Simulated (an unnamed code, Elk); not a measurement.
**Bands of CdAu**

```xyz
2
Lattice="3.3400 0.0000 0.0000 0.0000 3.3400 0.0000 0.0000 0.0000 3.3400" Properties=species:S:1:pos:R:3 pbc="T T T"
Cd    1.6700    1.6700    1.6700
Au    0.0000    0.0000    0.0000
```

Atoms are numbered in the order listed.

The conventional cell has a = 3.340 Å, b = 3.340 Å, c = 3.340 Å, α = 90.00°, β = 90.00°, γ = 90.00°. Cd (atom 1) is surrounded by 8 Au at 2.89 Å. Around Au (atom 2) lie 8 Cd at 2.89 Å.

The structure is an experimental refinement, used without relaxation. It was measured hot, at 673 K.

Spin–orbit coupling is left out, though it moves levels of the heavy atoms by tenths of an eV or more.

Level of theory: Elk 11.2.3 with local patches, DFT, PBE, all-electron APW+lo, Dirac cores, scalar-relativistic bands.

Sampling and basis: a Γ-centred 9×9×9 k mesh, Fermi–Dirac smearing of 0.0272 eV, R·Kmax = 8 on the mean sphere radius, lmax = 10, no spin polarisation; the unnamed code's LAPW agrees with Elk's plain run of this crystal in finding no gap (where the two part, Elk's levels and gaps are left out).

Points in fractions of the reciprocal vectors of this cell: Γ (0, 0, 0), X (0, 0.5, 0), M (0.5, 0.5, 0), R (0.5, 0.5, 0.5). The path runs Γ–X–M–Γ–R–X–R–M. Energies are in eV from the Fermi level; (×n) counts levels within 4 meV of each other, which need not be degenerate by symmetry.

Task: Metal or insulator at this level of theory?

Result: No gap opens: metallic or semimetallic.

Task: Tabulate bands 22 to 27, counted from the lowest band of the run, along the path.

Result: 
```tsv
k (1/Å)	point	band 22	band 23	band 24	band 25	band 26	band 27
0.00	Γ	-3.69	-3.69	-3.69	4.72	4.72	4.72
0.16		-3.77	-3.77	-3.71	3.79	4.94	4.94
0.31		-3.97	-3.97	-3.75	2.11	5.57	5.57
0.47		-4.21	-4.21	-3.80	0.39	6.53	6.53
0.63		-4.43	-4.43	-3.86	-1.14	7.74	7.74
0.78		-4.59	-4.59	-3.89	-2.27	9.13	9.13
0.94	X	-4.64	-4.64	-3.91	-2.69	10.44	10.44
1.10		-4.59	-4.23	-3.91	-2.67	8.58	8.95
1.25		-4.44	-3.90	-3.67	-2.62	6.54	7.06
1.41		-4.24	-3.90	-3.07	-2.53	4.56	5.33
1.57		-4.06	-3.89	-2.46	-2.37	2.73	3.84
1.72		-3.88	-3.57	-2.05	-1.93	1.15	2.75
1.88	M	-3.87	-3.30	-1.68	-1.68	0.34	2.31
2.04		-3.87	-3.52	-2.53	-1.34	0.92	2.83
2.19		-3.91	-3.86	-3.69	-0.60	1.33	4.44
2.35		-4.26	-4.21	-3.84	0.32	1.56	6.54
2.51		-4.54	-4.28	-3.81	1.32	1.84	8.13
2.66		-4.44	-4.23	-3.77	2.26	2.35	6.98
2.82		-4.14	-4.07	-3.74	2.89	3.33	5.97
2.98		-3.86	-3.86	-3.71	3.74	4.15	5.20
3.13		-3.71	-3.71	-3.69	4.56	4.65	4.77
3.21	Γ	-3.69	-3.69	-3.69	4.72	4.72	4.72
3.29		-3.72	-3.70	-3.70	4.60	4.69	4.69
3.44		-3.90	-3.76	-3.76	3.99	4.49	4.49
3.60		-4.17	-3.88	-3.88	3.37	4.16	4.16
3.75		-4.36	-4.05	-4.05	2.89	3.77	3.77
3.91		-4.29	-4.22	-4.22	2.56	3.40	3.40
4.06		-4.22	-4.22	-3.83	2.33	3.13	3.13
4.22		-4.00	-4.00	-2.92	2.19	2.99	2.99
4.38		-3.73	-3.73	-1.64	2.11	3.02	3.02
4.53		-3.49	-3.49	-0.16	2.09	3.24	3.24
4.69		-3.32	-3.32	1.25	2.12	3.55	3.60
4.84	R	-3.26	-3.26	1.83	2.15	3.85	3.85
5.00		-3.35	-3.30	1.31	2.06	3.18	3.60
5.15		-3.58	-3.39	0.21	1.21	3.18	3.64
5.31		-3.91	-3.56	-0.87	0.03	3.84	3.98
5.47		-4.27	-3.77	-1.72	-1.11	4.59	4.79
5.62		-4.62	-3.90	-2.25	-2.15	5.46	5.94
5.78		-4.77	-3.92	-3.06	-2.52	6.61	7.25
5.94		-4.69	-3.91	-3.85	-2.64	8.02	8.68
6.09		-4.65	-4.47	-3.91	-2.68	9.67	10.20
6.17	X	-4.64	-4.64	-3.91	-2.69	10.44	10.44
7.50	R	-3.26	-3.26	1.83	2.15	3.85	3.85
7.65		-3.36	-3.27	1.48	2.15	3.10	3.10
7.79		-3.62	-3.27	0.99	1.97	1.97	2.16
7.94		-3.96	-3.28	0.65	0.86	0.86	2.19
8.08		-4.28	-3.29	-0.15	-0.15	0.47	2.24
8.22		-4.31	-3.30	-1.02	-1.02	0.38	2.28
8.37		-3.93	-3.30	-1.60	-1.60	0.35	2.31
8.44	M	-3.87	-3.30	-1.68	-1.68	0.34	2.31
```

Wall times with 2 atoms in the input: unnamed code, 8.8 s on one thread (processor not recorded). Some hosts were shared with other jobs. The unnamed code was a development build.
